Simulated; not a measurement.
CsI:

```
Cs I
1.0
     4.56670    0.00000    0.00000
     0.00000    4.56670    0.00000
     0.00000    0.00000    4.56670
Cs I
1 1
Direct
  0.00000 0.00000 0.00000
  0.50000 0.50000 0.50000
```

| Quantity | Value |
| --- | --- |
| Program | unnamed code |
| Task | relaxation of cell and atoms |
| Functional | PBE |
| Potentials or basis | built-in PAW |
| Cutoff | 420 eV (not typed: the program's choice for these potentials) |
| k mesh | 6 × 6 × 6 |
| Occupations | fermi-dirac, width 0.05 eV |
| Spin | no spin polarisation |

At the start: volume 47.62 Å³/atom.

Q: Where does the relaxation end?

A: It ends after 5 steps and the volume is 50.79 Å³/atom (+6.7 %); space group Pm-3m (No. 221, to 0.05 Å).

Step by step:
```tsv
step	energy change (eV)	largest force (eV/Å)	volume (Å³)
1	0.0000	0.0000	95.24
2	-0.0077	0.0000	97.28
3	-0.0138	0.0000	101.10
4	-0.0138	0.0000	101.59
5	-0.0140	0.0000	101.59
```

Final structure:
```xyz
2
Lattice="4.6660 0.0000 0.0000 0.0000 4.6660 0.0000 0.0000 0.0000 4.6660" Properties=species:S:1:pos:R:3 pbc="T T T"
Cs    0.0000    0.0000    0.0000
I     2.3330    2.3330    2.3330
```

Caveat: the plane-wave basis is chosen anew once the cell has moved, so the energies of steps on either side of that aren't comparable.

Time and hardware: the PBE cell relaxation behind this (2 atoms in its input) took 4.6 s (wall time) on 2 threads of Intel Xeon 6975P-C (Granite Rapids), with a peak memory of 0.45 GiB. Command: `dft run input.yaml --threads 2 --pin off --max-ram 5632MiB --backend cpu --events-out ev --progress --plain --runs-dir out`. The host was shared with other jobs. The program was a development build.
